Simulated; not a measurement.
A (010) slab of ZrSi₂ (Cmcm (No. 63)), 9 planes, outer planes Zr (top) and Zr (bottom), with 10 atoms (Zr4Si6) in a surface cell of A = 13.632 Å², as cut from the bulk:

```
CELL_PARAMETERS angstrom
3.67907 0.00000 0.00000
0.00000 3.70518 0.00000
0.00000 0.00000 25.50936
ATOMIC_POSITIONS crystal
Zr 0.75000 0.50000 0.29401
Si 0.25000 0.00000 0.32429
Si 0.75000 0.00000 0.38586
Zr 0.25000 0.50000 0.41614
Si 0.25000 0.00000 0.49982
Si 0.75000 0.50000 0.50018
Zr 0.75000 0.00000 0.58386
Si 0.25000 0.50000 0.61414
Si 0.75000 0.50000 0.67571
Zr 0.25000 0.00000 0.70599
```

Method: DFT PBE, scalar-relativistic, plane waves, PAW. Plane waves to 420 eV, a k mesh through Γ of 9×9×1 on the computed 10-atom cell and Gaussian smearing (0.10 eV); no spin polarisation.

The relaxed slab holds 3 formula units of ZrSi$_{2}$ and 1 further Zr. Against those formula units in the bulk and the further Zr in its standard state it lies 1.719 eV higher. The formation energy of ZrSi$_{2}$ from the standard states is -1.996 eV a formula unit (uncorrected, no zero-point or thermal terms).

(1) Over what range can the chemical potential of Zr vary, and what is the surface energy at both ends?

(2) How does its energy depend on growth conditions?

## Answers

(1) In contact with the bulk, μ(Zr) + 2μ(Si) is fixed. With Δμ counted from the standard states, Δμ(Zr) ≤ 0 keeps elemental Zr from forming, and Δμ(Si) ≤ 0 requires Δμ(Zr) ≥ ΔH = -1.996 eV. Other compounds of Zr and Si can narrow this range. Then γ, the mean of both faces, = [1.719 eV − 1.00·Δμ(Zr)]/(2A). At the Zr-rich end (Δμ = 0): 1.719/(2 × 13.632) × 16.02 = 1.01 J/m². At the Zr-poor end: (1.719 + 1.996)/(2 × 13.632) × 16.02 = 2.18 J/m².

(2) It carries an excess of Zr, so its energy falls by 0.59 J/m² for each eV that μ(Zr) rises: Zr-rich conditions lower it; whether it appears depends on the other terminations.

The Zr-terminated face costs least at the Zr-rich end, 1.01 J/m², and rises to 2.18 J/m² at the Zr-poor end. The two faces are equivalent by symmetry, so the mean is also the energy of each. The cut runs between a Zr plane and the planar Si net that would cover it in the bulk. It therefore breaks Zr–Si contacts but leaves the zigzag Si chains beneath whole, which probably helps to keep the cost moderate. The outer Zr loses Si neighbours with which its d states would hybridise.

The two ends are not equally attainable. ZrSi₂ is the most Si-rich silicide of the system, so the Zr-poor end corresponds to real coexistence with Si. Towards the Zr-rich end, ZrSi should form well before elemental Zr, so 1.01 J/m² is a lower bound for this face rather than a value to expect at equilibrium. Neither value is half the work of cleavage, because splitting the crystal at this plane would leave the Si net on the opposite face.

Time and hardware: 6 of the runs behind this (inputs of 2 to 10 atoms) took 1.4 s to 10 min of wall time each (median 68 s), on one thread of various Arm Neoverse and Intel Xeon processors (where recorded). Among them: PBE single point (2 runs, 6 to 10 atoms), 8.6 s to 2.1 min each; PBE cell relaxation (6 atoms), 3.2 min; PBE relaxation (10 atoms), 10 min. Launch command of the longest: `dft run input.yaml --threads 1 --pin off --max-ram 2560MiB --backend cpu --events-out ev --progress --plain --runs-dir out`. This isn't a like-for-like benchmark. Some hosts were shared with other jobs. The program was a development build.
